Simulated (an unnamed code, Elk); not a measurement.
# Where the states of NbB2 lie

```cif
data_structure
_symmetry_space_group_name_H-M 'P 1'
_symmetry_Int_Tables_number 1
_cell_length_a 3.1111
_cell_length_b 3.1111
_cell_length_c 3.3452
_cell_angle_alpha 90.000
_cell_angle_beta 90.000
_cell_angle_gamma 120.000
_cell_volume 28.04
loop_
_atom_site_label
_atom_site_type_symbol
_atom_site_fract_x
_atom_site_fract_y
_atom_site_fract_z
_atom_site_occupancy
Nb1 Nb 0.00000 0.00000 0.00000 1
B1 B 0.33333 0.66667 0.50000 1
B2 B 0.66667 0.33333 0.50000 1
```

The runs use the primitive cell with vectors (3.111, 0.000, 0.000), (-1.556, 2.694, 0.000), (0.000, 0.000, 3.345) Å, to which the k mesh refers.

The cell is the one relaxed in the Materials Project (mp-450), not relaxed further here; entries there can be hypothetical.

Spin polarisation is left out, and whether a magnetic state lies lower isn't shown here.

Method: DFT, PBE, all-electron APW+lo, Dirac cores, scalar-relativistic bands (Elk 11.2.3 with local patches).

Sampling and basis: a Γ-centred 11×11×9 k mesh, Fermi–Dirac smearing of 0.0816 eV, R·Kmax = 8 on the mean sphere radius, lmax = 10, no spin polarisation; the unnamed code's LAPW agrees with Elk's plain run of this crystal in finding no gap (where the two part, Elk's levels and gaps are left out).

States per eV and cell, averaged over 0.4 eV, from -12.8 to 6.6 eV, with energies (bin centres) from the Fermi level; empty bins are left out. The partial columns, the largest 3 alone, are parts inside the muffin-tin spheres by angular momentum, or the part between the spheres (interstitial), summed over atoms of an element.

```json
{"E (eV)": "-12.7", "total": "0.31", "interstitial": "0.18", "Nb d": "0.00", "B p": "0.01"}
{"E (eV)": "-12.4", "total": "0.45", "interstitial": "0.25", "Nb d": "0.01", "B p": "0.01"}
{"E (eV)": "-12.0", "total": "0.67", "interstitial": "0.36", "Nb d": "0.02", "B p": "0.02"}
{"E (eV)": "-11.6", "total": "0.81", "interstitial": "0.43", "Nb d": "0.04", "B p": "0.04"}
{"E (eV)": "-11.2", "total": "0.90", "interstitial": "0.48", "Nb d": "0.06", "B p": "0.05"}
{"E (eV)": "-10.8", "total": "0.78", "interstitial": "0.41", "Nb d": "0.06", "B p": "0.06"}
{"E (eV)": "-10.4", "total": "0.50", "interstitial": "0.27", "Nb d": "0.03", "B p": "0.05"}
{"E (eV)": "-10.1", "total": "0.21", "interstitial": "0.11", "Nb d": "0.01", "B p": "0.02"}
{"E (eV)": "-9.7", "total": "0.21", "interstitial": "0.11", "Nb d": "0.01", "B p": "0.02"}
{"E (eV)": "-9.3", "total": "0.56", "interstitial": "0.30", "Nb d": "0.04", "B p": "0.08"}
{"E (eV)": "-8.9", "total": "0.71", "interstitial": "0.37", "Nb d": "0.06", "B p": "0.11"}
{"E (eV)": "-8.5", "total": "0.64", "interstitial": "0.33", "Nb d": "0.05", "B p": "0.11"}
{"E (eV)": "-8.1", "total": "0.60", "interstitial": "0.31", "Nb d": "0.05", "B p": "0.11"}
{"E (eV)": "-7.7", "total": "0.58", "interstitial": "0.31", "Nb d": "0.06", "B p": "0.11"}
{"E (eV)": "-7.4", "total": "0.69", "interstitial": "0.38", "Nb d": "0.07", "B p": "0.15"}
{"E (eV)": "-7.0", "total": "0.79", "interstitial": "0.43", "Nb d": "0.08", "B p": "0.18"}
{"E (eV)": "-6.6", "total": "0.76", "interstitial": "0.40", "Nb d": "0.08", "B p": "0.20"}
{"E (eV)": "-6.2", "total": "1.30", "interstitial": "0.68", "Nb d": "0.16", "B p": "0.37"}
{"E (eV)": "-5.8", "total": "1.29", "interstitial": "0.66", "Nb d": "0.18", "B p": "0.36"}
{"E (eV)": "-5.4", "total": "1.28", "interstitial": "0.65", "Nb d": "0.21", "B p": "0.33"}
{"E (eV)": "-5.0", "total": "1.66", "interstitial": "0.85", "Nb d": "0.31", "B p": "0.40"}
{"E (eV)": "-4.7", "total": "2.41", "interstitial": "1.22", "Nb d": "0.50", "B p": "0.57"}
{"E (eV)": "-4.3", "total": "1.97", "interstitial": "0.98", "Nb d": "0.44", "B p": "0.46"}
{"E (eV)": "-3.9", "total": "1.76", "interstitial": "0.88", "Nb d": "0.46", "B p": "0.34"}
{"E (eV)": "-3.5", "total": "1.33", "interstitial": "0.64", "Nb d": "0.43", "B p": "0.21"}
{"E (eV)": "-3.1", "total": "0.94", "interstitial": "0.42", "Nb d": "0.36", "B p": "0.13"}
{"E (eV)": "-2.7", "total": "0.70", "interstitial": "0.30", "Nb d": "0.29", "B p": "0.09"}
{"E (eV)": "-2.3", "total": "0.39", "interstitial": "0.16", "Nb d": "0.17", "B p": "0.04"}
{"E (eV)": "-2.0", "total": "0.19", "interstitial": "0.07", "Nb d": "0.09", "B p": "0.02"}
{"E (eV)": "-1.6", "total": "0.13", "interstitial": "0.05", "Nb d": "0.07", "B p": "0.01"}
{"E (eV)": "-1.2", "total": "0.36", "interstitial": "0.13", "Nb d": "0.18", "B p": "0.04"}
{"E (eV)": "-0.8", "total": "0.68", "interstitial": "0.25", "Nb d": "0.36", "B p": "0.07"}
{"E (eV)": "-0.4", "total": "0.81", "interstitial": "0.28", "Nb d": "0.43", "B p": "0.08"}
{"E (eV)": "0.0", "total": "1.00", "interstitial": "0.34", "Nb d": "0.53", "B p": "0.10"}
{"E (eV)": "0.4", "total": "1.27", "interstitial": "0.42", "Nb d": "0.67", "B p": "0.13"}
{"E (eV)": "0.7", "total": "1.43", "interstitial": "0.46", "Nb d": "0.77", "B p": "0.15"}
{"E (eV)": "1.1", "total": "1.51", "interstitial": "0.46", "Nb d": "0.83", "B p": "0.15"}
{"E (eV)": "1.5", "total": "1.50", "interstitial": "0.43", "Nb d": "0.88", "B p": "0.14"}
{"E (eV)": "1.9", "total": "1.52", "interstitial": "0.39", "Nb d": "0.93", "B p": "0.14"}
{"E (eV)": "2.3", "total": "1.98", "interstitial": "0.48", "Nb d": "1.23", "B p": "0.19"}
{"E (eV)": "2.7", "total": "2.23", "interstitial": "0.51", "Nb d": "1.42", "B p": "0.20"}
{"E (eV)": "3.1", "total": "1.53", "interstitial": "0.37", "Nb d": "0.90", "B p": "0.16"}
{"E (eV)": "3.4", "total": "1.27", "interstitial": "0.34", "Nb d": "0.68", "B p": "0.14"}
{"E (eV)": "3.8", "total": "0.96", "interstitial": "0.26", "Nb d": "0.48", "B p": "0.12"}
{"E (eV)": "4.2", "total": "0.76", "interstitial": "0.21", "Nb d": "0.37", "B p": "0.11"}
{"E (eV)": "4.6", "total": "0.91", "interstitial": "0.25", "Nb d": "0.43", "B p": "0.13"}
{"E (eV)": "5.0", "total": "1.13", "interstitial": "0.34", "Nb d": "0.47", "B p": "0.18"}
{"E (eV)": "5.4", "total": "1.59", "interstitial": "0.56", "Nb d": "0.48", "B p": "0.33"}
{"E (eV)": "5.8", "total": "1.53", "interstitial": "0.54", "Nb d": "0.45", "B p": "0.34"}
{"E (eV)": "6.1", "total": "1.27", "interstitial": "0.48", "Nb d": "0.35", "B p": "0.26"}
{"E (eV)": "6.5", "total": "1.19", "interstitial": "0.46", "Nb d": "0.31", "B p": "0.23"}
```

Which of the resolved shells contributes most within 0.3 eV of the Fermi level?

Nb d, with 53 % of all states there; B p follows with 10 %.

Where is the centre of the filled Nb d states between -15 eV and the top of the filled states?

-3.92 eV from the Fermi level.

Wall time of the runs with 3 atoms in the input: unnamed code, 32 s. They ran on one thread (processor not recorded). The unnamed code was a development build.
